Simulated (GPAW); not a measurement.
Crystal: Co.

```
Co
1.0
     2.47200    0.00000    0.00000
    -1.23600    2.14081    0.00000
     0.00000    0.00000    4.02114
Co
2
Direct
  0.66667 0.33333 0.75000
  0.33333 0.66667 0.25000
```

| Property | Result |
| --- | --- |
| Program | GPAW 26.7.0 |
| Task | relaxation of cell and atoms |
| Functional | PBEsol |
| Dispersion | D4 |
| Potentials or basis | PAW data sets generated in the run's folder for this functional |
| Cutoff | 600 eV |
| Basis | pw |
| k mesh | 9 × 9 × 5 |
| Occupations | fermi-dirac, width 0.05 eV |
| Spin | collinear spin, ferromagnetic start |
| Starting moments | [2.0, 2.0] μB |

At the start: pressure -9.8 GPa; volume 10.64 Å³/atom.

Task: How do energy, volume and symmetry change on relaxing?

Result: Over 6 steps the energy falls by 9.2 meV/atom and the volume is 10.23 Å³/atom (-3.9 %); space group P6_3/mmc (No. 194, to 0.05 Å); moment 3.03 μB per cell.

The path:
```csv
step,energy change (eV),largest force (eV/Å),pressure (GPa),volume (Å³)
1,0.0000,0.0001,-9.83,21.28
2,-0.0124,0.0000,-6.60,20.98
3,-0.0180,0.0000,0.42,20.41
4,-0.0184,0.0000,0.01,20.44
5,-0.0184,0.0000,-0.07,20.45
6,-0.0185,0.0000,-0.09,20.45
```

Final structure:
```xyz
2
Lattice="2.4427 0.0000 0.0000 -1.2213 2.1154 0.0000 0.0000 0.0000 3.9579" Properties=species:S:1:pos:R:3 pbc="T T T"
Co    1.2213    0.7051    2.9684
Co    0.0000    1.4103    0.9895
```

Caveat: each step starts from the last one's moments, so a moment once lost doesn't come back; the real-space grid changes only in steps as the cell moves; pairwise dispersion overbinds metals, which lowers pressure and volume.

The PBEsol+D4 cell relaxation behind this (2 atoms in its input) took 75 s on one thread of Intel Xeon 6975P-C (Granite Rapids). The host was shared with other jobs, which can slow a run.
